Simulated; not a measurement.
The system is SrCo2As2.

```
Sr As Co
1.0
    -1.99076    1.99076    5.72436
     1.99076   -1.99076    5.72436
     1.99076    1.99076   -5.72436
Sr As Co
1 2 2
Direct
  0.00000 0.00000 0.00000
  0.64865 0.64865 0.00000
  0.35135 0.35135 0.00000
  0.25000 0.75000 0.50000
  0.75000 0.25000 0.50000
```

The cell is a database's computed one.

| Property | Result |
| --- | --- |
| Program | unnamed code |
| Task | relaxation of cell and atoms |
| Functional | RPBE |
| Dispersion | D3(BJ) |
| Potentials or basis | built-in PAW |
| Cutoff | 420 eV (not typed: the program's choice for these potentials) |
| k mesh | 9 × 9 × 9 |
| Occupations | fermi-dirac, width 0.05 eV |
| Spin | collinear spin, ferromagnetic start |
| Starting moments | [0.0, 0.0, 0.0, 2.0, 2.0] μB |

At the start: volume 18.15 Å³/atom.

Task: Where does the relaxation end?

Result: It ends after 9 steps and the volume is 14.07 Å³/atom (-22.5 %); space group I4/mmm (No. 139, to 0.05 Å); moment 1.17 μB per cell.

Step by step:
| step | energy change (eV) | largest force (eV/Å) | volume (Å³) |
| --- | --- | --- | --- |
| 1 | 0.0000 | 0.8369 | 90.75 |
| 2 | -1.2239 | 0.4945 | 80.64 |
| 3 | -1.7814 | 0.3918 | 72.38 |
| 4 | -1.9291 | 0.3512 | 69.07 |
| 5 | -1.9723 | 0.3004 | 69.27 |
| 6 | -1.9844 | 0.0408 | 70.35 |
| 7 | -1.9845 | 0.0291 | 70.37 |
| 8 | -1.9845 | 0.0009 | 70.34 |
| 9 | -1.9784 | 0.0012 | 70.34 |

Final structure:
```xyz
5
Lattice="-1.9207 1.9207 4.7669 1.9207 -1.9207 4.7669 1.9207 1.9207 -4.7669" Properties=species:S:1:pos:R:3 pbc="T T T"
Sr    0.0000    0.0000    0.0000
As    0.0000    0.0000    5.9974
As    0.0000    0.0000    3.5364
Co    1.9207    0.0000    2.3834
Co    0.0000    1.9207    2.3834
```

Caveat: the volume moved by over 15 %; the plane-wave basis is chosen anew once the cell has moved, so the energies of steps on either side of that aren't comparable; pairwise dispersion overbinds metals, which lowers pressure and volume; the PAW data sets come from PBE, with cores solved anew for the run's functional, which leaves a small shift of forces and pressure.

Cost: the RPBE+D3(BJ) cell relaxation behind this (5 atoms in its input) took 3.2 min on 2 threads of Intel Xeon Platinum 8175M (Skylake/Cascade Lake), with a peak memory of 0.83 GiB. The command was `dft run input.yaml --threads 2 --pin off --max-ram 5632MiB --backend cpu --events-out ev --progress --plain --runs-dir out`. The host was shared, and the program was a development build.
